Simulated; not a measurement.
The system is CsBr.

```
Cs Br
1.0
     4.32562    0.00000    0.00000
     0.00000    4.32562    0.00000
     0.00000    0.00000    4.32562
Cs Br
1 1
Direct
  0.00000 0.00000 0.00000
  0.50000 0.50000 0.50000
```

The cell comes from a database or a generator and needn't be the stable form of this composition.

| Item | Value |
| --- | --- |
| Program | unnamed code |
| Task | relaxation of cell and atoms |
| Functional | PBEsol |
| Potentials or basis | all-electron LAPW, scalar-relativistic |
| Basis error allowed | 0.001 eV/atom |
| k mesh | 6 × 6 × 6 |
| Occupations | fermi-dirac, width 0.05 eV |
| Spin | no spin polarisation |

At the start: volume 40.47 Å³/atom.

**Question.** Where does the relaxation end?

**Answer.** Over 5 steps the energy falls by 6.0 meV/atom and the volume is 38.19 Å³/atom (-5.6 %); space group Pm-3m (No. 221, to 0.05 Å).

Step by step:
| step | energy change (eV) | largest force (eV/Å) | volume (Å³) |
| --- | --- | --- | --- |
| 1 | 0.0000 | 0.0000 | 80.94 |
| 2 | -0.0070 | 0.0000 | 79.24 |
| 3 | -0.0119 | 0.0000 | 75.95 |
| 4 | -0.0120 | 0.0000 | 76.38 |
| 5 | -0.0120 | 0.0000 | 76.38 |

Final structure:
```
Cs Br
1.0
     4.24290    0.00000    0.00000
     0.00000    4.24290    0.00000
     0.00000    0.00000    4.24290
Cs Br
1 1
Direct
  0.00000 0.00000 0.00000
  0.50000 0.50000 0.50000
```

Time and hardware: the PBEsol cell relaxation behind this (2 atoms in its input) took 18 s on one thread of Arm Neoverse V1, with a peak memory of 0.25 GiB. Launch command: `dft run input.yaml --threads 1 --pin off --max-ram 3072MiB --backend cpu --events-out ev --progress --plain --runs-dir out`. The host was shared with other jobs. The program was a development build.
